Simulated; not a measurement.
AlGaN2: one atom moved along a line

These are results of an electronic-structure code, DFT PBE, scalar-relativistic, plane waves, PAW, not measurements. The runs took a 420 eV cutoff, a Γ-centred 12×12×6 mesh and Gaussian smearing (0.05 eV). No spin polarisation. Energies are free energies at this smearing, counted from the undisturbed cell; pressure is positive in compression.

The starting cell (relaxed at this level; it needn't be the usual structure):

```
Al Ga N
1.0
     3.17222    0.00000    0.00000
    -1.58611    2.74722    0.00000
     0.00000    0.00000    5.14278
Al Ga N
1 1 2
Cartesian
  3.1722 0.0000 5.1392
  1.5861 0.9157 2.5574
  1.5861 0.9157 0.5743
  3.1722 0.0000 3.2305
```

Atom 3 (N) is moved by x along the Cartesian unit vector (-0.826, -0.477, -0.301); the cell and all other atoms stay fixed.

```
  x (Å)  ΔE (meV/cell) force along x on the moved atoms (eV/Å) pressure (GPa) gap on the mesh (eV)
-0.2000          207.9                                     1.78             1.6                  2.61
-0.1500          125.7                                     1.49             1.0                  2.65
-0.1000           60.1                                     1.11             0.5                  2.67
-0.0500           16.1                                     0.62             0.1                  2.68
 0.0000            0.0                                     0.00             0.0                  2.69
 0.0500           18.8                                    -0.78             0.2                  2.68
 0.1000           80.8                                    -1.74             0.6                  2.67
 0.1500          196.3                                    -2.92             1.5                  2.66
 0.1750          277.8                                    -3.61             2.2                  2.65
 0.2000          377.4                                    -4.37             2.9                  2.65
```

Cost: 10 runs of about 1.4 core-minutes in all, on Intel Xeon 6975P-C (Granite Rapids) (shared hosts).